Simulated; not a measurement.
Input and command of a calculation (plane waves; scalar-relativistic PAW potentials unless the input names others):

```yaml
crystal:
  lattice:
    - [0.0, 0.0, 5.1427755772]
    - [6.3444416077, -1.0e-10, 0.0]
    - [-3.1722208038, 5.4944476052, 0.0]
  atoms:
    - { symbol: Al, position: [0.9992953879, 0.5, 0.5] }
    - { symbol: Al, position: [0.9992953879, 0.5, 0.0] }
    - { symbol: Al, position: [0.9992953879, 0.0, 0.5] }
    - { symbol: Al, position: [0.9992953879, 0.0, 0.0] }
    - { symbol: Ga, position: [0.4972710442, 0.3333333333, 0.1666666667] }
    - { symbol: Ga, position: [0.4972710442, 0.3333333333, 0.6666666667] }
    - { symbol: Ga, position: [0.4972710442, 0.8333333333, 0.1666666667] }
    - { symbol: Ga, position: [0.4972710442, 0.8333333333, 0.6666666667] }
    - { symbol: "N", position: [0.1116634289, 0.3333333333, 0.1666666667] }
    - { symbol: "N", position: [0.1116634289, 0.3333333333, 0.6666666667] }
    - { symbol: "N", position: [0.1116634289, 0.8333333333, 0.1666666667] }
    - { symbol: "N", position: [0.1116634289, 0.8333333333, 0.6666666667] }
    - { symbol: "N", position: [0.628170149, 0.5, 0.5] }
    - { symbol: "N", position: [0.628170149, 0.5, 0.0] }
    - { symbol: "N", position: [0.628170149, 0.0, 0.5] }
    - { symbol: "N", position: [0.628170149, 0.0, 0.0] }
basis:
  ecutwfc: 420
  xc_grid: 2
kpoints:
  mp_grid: { grid: [2, 2, 2], shift: [0.0, 0.0, 0.0] }
hamiltonian:
  xc: pbe
scf:
  occupations: { method: gaussian, width: 0.01 }
  max_iter: 100
output:
  forces: true
  eigenvalues: true
  stress: true
total_charge: 0.5
```

```bash
dft run input.yaml --threads 4 --pin off --max-ram 8192MiB --backend cpu --events-out ev --progress --plain --runs-dir out
```

Abridged log:
```
Basis set: ecut = 420 eV, 3533 PW (Γ), exchange–correlation on 72×90×90 points (8 copies of the dense FFT grid, shifted against one another)
Bands: 68, of which v1, the nominal top of the filled ones, is band 52 counted from 1 (51 counted from 0)
Symmetry: 24 space group operations
k-points: 4 of 8
SCF iter   1: F=—  HF=-20372.565991 eV  |F-HF|=—  |Δ(HF+E_count)|=         —  Δρ=1.53e-2  dr2=3.62e-1  ethr=1.77e-3  ⟨swp⟩=6.0  Hψ=1067  notcnv=0  defer=1
SCF iter   2: F=—  HF=-20372.441389 eV  |F-HF|=—  |Δ(HF+E_count)|=   1.25e-1  Δρ=4.51e-3  dr2=5.29e-2  ethr=3.50e-4  ⟨swp⟩=2.2  Hψ=529  notcnv=0  defer=36
SCF iter   3: F=—  HF=-20372.417020 eV  |F-HF|=—  |Δ(HF+E_count)|=   2.44e-2  Δρ=2.19e-3  dr2=1.29e-2  ethr=5.11e-5  ⟨swp⟩=2.5  Hψ=466  notcnv=0  defer=4
automatic band count: iteration 3 solves 60 bands in place of 68: the levels show a gap, and the empty bands left out lie too high to hold charge; the band table lists the bands solved (type scf.n_extra_bands for more)
SCF iter   4: F=—  HF=-20372.414045 eV  |F-HF|=—  |Δ(HF+E_count)|=   2.97e-3  Δρ=8.22e-4  dr2=8.96e-4  ethr=1.25e-5  ⟨swp⟩=2.8  Hψ=476  notcnv=0  defer=4
SCF iter   5: F=—  HF=-20372.414620 eV  |F-HF|=—  |Δ(HF+E_count)|=   5.75e-4  Δρ=1.30e-4  dr2=2.59e-5  ethr=8.66e-7  ⟨swp⟩=2.0  Hψ=471  notcnv=0  defer=4
SCF iter   6: F=—  HF=-20372.413964 eV  |F-HF|=—  |Δ(HF+E_count)|=   6.56e-4  Δρ=3.95e-5  dr2=3.11e-6  ethr=2.50e-8  ⟨swp⟩=2.5  Hψ=440  notcnv=0  defer=4
SCF iter   7: F=—  HF=-20372.413967 eV  |F-HF|=—  |Δ(HF+E_count)|=   2.88e-6  Δρ=9.73e-6  dr2=2.30e-7  ethr=3.01e-9  ⟨swp⟩=2.0  Hψ=414  notcnv=0  defer=4
SCF iter   8: F=-20372.413967 eV  HF=-20372.413967 eV  |F-HF|=4.11e-9  |Δ(HF+E_count)|=   1.62e-7  Δρ=2.04e-6  dr2=7.46e-9  ethr=9.66e-11  ⟨swp⟩=6.5  Hψ=895  notcnv=0
SCF 1 converged in 8 iterations: F = -20372.413967 eV  dr2 = 7.46e-9
SCF converged after 8 iterations
Free energy (F): -20372.413967 eV
Harris-Foulkes:  -20372.413967 eV  (|F-HF|=4.11e-9)
Internal energy: -20372.413932 eV  (E = F + TS)
E sigma→0 (E₀):  -20372.413950 eV
Entropy (-TS):   -0.000034 eV (-0.002 meV/atom)
Fermi energy:    8.071484 eV
--- Forces (eV/Å), atoms counted from 1 ---
  atom   1  Al     0.00000000     0.00000000     0.17804764
  atom   2  Al     0.00000000     0.00000000     0.17804764
  atom   3  Al     0.00000000     0.00000000     0.17804764
  atom   4  Al     0.00000000     0.00000000     0.17804764
  atom   5  Ga     0.00000000     0.00000000    -0.29710564
  atom   6  Ga     0.00000000     0.00000000    -0.29710564
  atom   7  Ga     0.00000000     0.00000000    -0.29710564
  atom   8  Ga     0.00000000     0.00000000    -0.29710564
  atom   9  N      0.00000000     0.00000000     0.06951086
  atom  10  N      0.00000000     0.00000000     0.06951086
  atom  11  N      0.00000000     0.00000000     0.06951086
  atom  12  N      0.00000000     0.00000000     0.06951086
  atom  13  N      0.00000000     0.00000000     0.04953720
  atom  14  N      0.00000000     0.00000000     0.04953720
  atom  15  N      0.00000000     0.00000000     0.04953720
  atom  16  N      0.00000000     0.00000000     0.04953720
--- Stress (GPa, compression-positive) ---
        1.695605       0.000000       0.000000
        0.000000       1.695605       0.000000
        0.000000       0.000000       2.254969
  P = ⅓ Tr σ = 1.8821 GPa (18.821 kbar)
```

Task: Find the fault.

Result: The fault is a net charge on a solid that should be neutral, 0.5 electrons a cell too few, offset by a uniform background, so that energy and pressure hang on that convention (total_charge: not typed → 0.5, the first being the value of the sound run). Setting it back cures it. The run converged all the same, with a total energy on another zero, pressure 1.88 GPa (with the neutralising background of the charged cell), largest force 0.297 eV/Å, no gap on the mesh, so convergence alone doesn't show that an input is right. A reference run from the same start on usual settings converged with pressure -0.05 GPa, largest force 0.015 eV/Å, gap on the mesh 2.68 eV.

The run took 0.72 s on 4 threads of Intel(R) Xeon(R) 6975P-C (Granite Rapids), with other jobs on the host, peak memory 0.58 GiB.